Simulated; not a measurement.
Runs of the program on CrAgO2. It takes space group R-3m (No. 166, trigonal). Conventional cell: a = 2.985 Å, b = 2.985 Å, c = 18.510 Å, α = 90.00°, β = 90.00°, γ = 120.00°. Around Ag (site symmetry -3m) lie 2 O at 2.07 Å. Cr (site symmetry -3m) is surrounded by 6 O at 2.00 Å. O (site symmetry 3m) has 3 Cr at 2.00 Å and 1 Ag at 2.07 Å as nearest neighbours.

| task | level | cutoff (eV) | points for each segment of the path | gap on the mesh (eV) | pressure (GPa) | moment (μB) | V0 of scaled cells (Å³/atom) | B0 (GPa) | largest force (eV/Å) |
| --- | --- | --- | --- | --- | --- | --- | --- | --- | --- |
| equation of state | r2SCAN | 500 | - | - | - | - | 11.92 | 177 | - |
| band structure | r2SCAN | 500 | 14 | 1.43 | 0.3 | 3.00 | - | - | 0.57 |
| equation of state | PBEsol | 420 | - | - | - | - | 11.67 | (b) | - |
| band structure | PBEsol | 420 | 14 | 0.50 | -3.4 | 3.00 | - | - | 0.67 |
| equation of state | LDA | 420 | - | - | - | - | 11.27 | 202 | - |
| band structure | LDA | 420 | 14 | 0.34 | (a) | 3.00 | - | - | 0.77 |

Alike in all rows: potentials or basis built-in PAW; spin collinear, ferromagnetic start; cell as given; k mesh 10 × 10 × 10; smearing fermi-dirac 0.05 eV.

Estimate the missing entries.

(a) -9.7; (b) 181.

Caveats: the PAW data sets come from PBE, with cores solved anew for the run's functional, which leaves a small shift of forces and pressure; the cell was scaled at fixed shape and fractional positions, which overstates the stiffness of a crystal with free parameters, most of all of layers and chains (some runs); a cell with one magnetic atom can't hold antiferromagnetic order, which such compounds often take (some runs); the magnetic or orbital state may not be the lowest (some runs).

A k mesh can miss the band edges, and the runs leave out spin-orbit coupling on Ag.

Not every run made on this cell is shown here.

Wall time of the runs with 4 atoms in the input: PBEsol band structure, 13 s; LDA band structure, 15 s; r2SCAN band structure, 31 s; LDA equation of state, 66 s; PBEsol equation of state, 69 s; r2SCAN equation of state, 2.2 min. They ran on 2 threads of AMD EPYC 7R43 (Zen 3). Each time covers all that its run computed. The hosts were shared, so the times are rough. The program was a development build.
